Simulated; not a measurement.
**HgSe: strain and displacement**

```yaml
crystal:
  lattice:
    - [0.00000, 3.03600, 3.03600]
    - [3.03600, 0.00000, 3.03600]
    - [3.03600, 3.03600, 0.00000]
  atoms:
    - { symbol: Hg, position: [0.00000, 0.00000, 0.00000] }
    - { symbol: Se, position: [0.75000, 0.75000, 0.75000] }
```

Atom numbers follow the list: Hg1, Se2.

The cell is COD entry 1538962, as deposited and not checked against the literature; nothing was relaxed.

No spin–orbit coupling, which matters for the heavy atoms here.

Theory: DFT, PBE, all-electron PAW with datasets made for the crystal, scalar-relativistic.

Settings: a Γ-centred 9×9×9 k mesh, Fermi–Dirac smearing of 0.02 eV, cutoff 240 eV (chosen by the program for this cell), no spin polarisation.

The unchanged cell is at 4.91 GPa, so energy changes include a term −P ΔV where the volume moves.

In a metal, stresses and small energies carry noise from the k mesh.

x, y and z are the Cartesian axes of the cell as listed; fractional coordinates follow a strain, and an engineering shear is twice the off-diagonal strain component.

Question: One change gave: energy change +2 meV/atom; stress change (xx, yy, zz, yz, xz, xy) 0.04, 0.04, 0.03, 0.00, 0.00, 1.00 GPa, compression positive; change of the force on Hg1 (0.000, 0.000, 0.135) eV/Å. Which change was it?
A. xy engineering shear strain of -2 %
B. atom 1 (Hg) moved by (0.0566, 0.0566, 0.0000) Å
C. x and y strained by -1.5 %, z held

Answer: A. For x and y strained by -1.5 %, z held: energy change +31 meV/atom; stress change (xx, yy, zz, yz, xz, xy) 2.17, 2.17, 2.06, 0.00, 0.00, 0.00 GPa, compression positive. For atom 1 (Hg) moved by (0.0566, 0.0566, 0.0000) Å: energy change +6 meV/atom; stress change (xx, yy, zz, yz, xz, xy) 0.10, 0.10, 0.20, -1.10, -1.10, 0.19 GPa, compression positive; change of the force on Hg1 (-0.227, -0.227, 0.056) eV/Å.

Question: What force constant does this one finite step give for Hg1 along its displacement (all its periodic images move with it)?

Answer: k = −ΔF·u/|u|² = 4.01 eV/Å², so the force pulls the atom back.

Time and hardware: 4 timed runs behind this (inputs of 2 atoms) took 15 to 50 s of wall time each, on one thread of Arm Neoverse V1 (where recorded). Launch command: `dft run input.yaml --threads 1 --pin off --max-ram 2048MiB --backend cpu --events-out ev --progress --plain --runs-dir out`. Some hosts were shared, so the times are rough. The program was a development build.
